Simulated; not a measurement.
**LiO: the effect of exact exchange**

Crystal: LiO.

```
CELL_PARAMETERS angstrom
2.53812 0.00000 0.00000
0.00000 2.53812 0.00000
0.00000 0.00000 2.53812
ATOMIC_POSITIONS crystal
O 0.00000 0.00000 0.00000
Li 0.50000 0.50000 0.50000
```

The cell comes from a database or a generator and needn't be the stable form of this composition.

Alike in all runs:

* Program: an electronic-structure code
* Task: single point
* Functional: HSE06 form with a typed share of exact exchange
* Potentials or basis: built-in PAW
* Cutoff: 420 eV (not typed: the program's choice for these potentials)
* k mesh: 5 × 5 × 5
* Occupations: fermi-dirac, width 0.05 eV
* Spin: no spin polarisation

| exact exchange | pressure (GPa) |
| --- | --- |
| 0.05 | -6.6 |
| 0.1 | -7.5 |
| 0.15 | -8.4 |
| 0.2 | -9.3 |
| 0.25 | -10.2 |
| 0.3 | -11.1 |
| 0.4 | -12.8 |
| 0.5 | ? |

Task: What does the run with exact exchange 0.5 give?

Result: Pressure -14.6 GPa.

Worked out: A straight line through the other rows of the pressure, of slope -17.8 GPa per unit of exact exchange, extrapolates to -14.6 GPa, against the run's -14.6.

Caveats: all runs use coarse meshes; an odd number of electrons without spin polarisation forces a metal; a magnetic or distorted state may lie lower; the PAW data sets come from PBE, with cores solved anew for the run's functional, which leaves a small shift of forces and pressure; the thresholds are loose for stress.

Run times: 8 timed runs behind this (inputs of 2 atoms) needed 6 to 7.4 s of wall time each (median 6.7 s), on 2 threads of Intel Xeon Platinum 8259CL (Skylake/Cascade Lake). Launch command: `dft run input.yaml --threads 2 --pin off --max-ram 5632MiB --backend cpu --events-out ev --progress --plain --runs-dir out`. The hosts were shared with other jobs. The program was a development build.
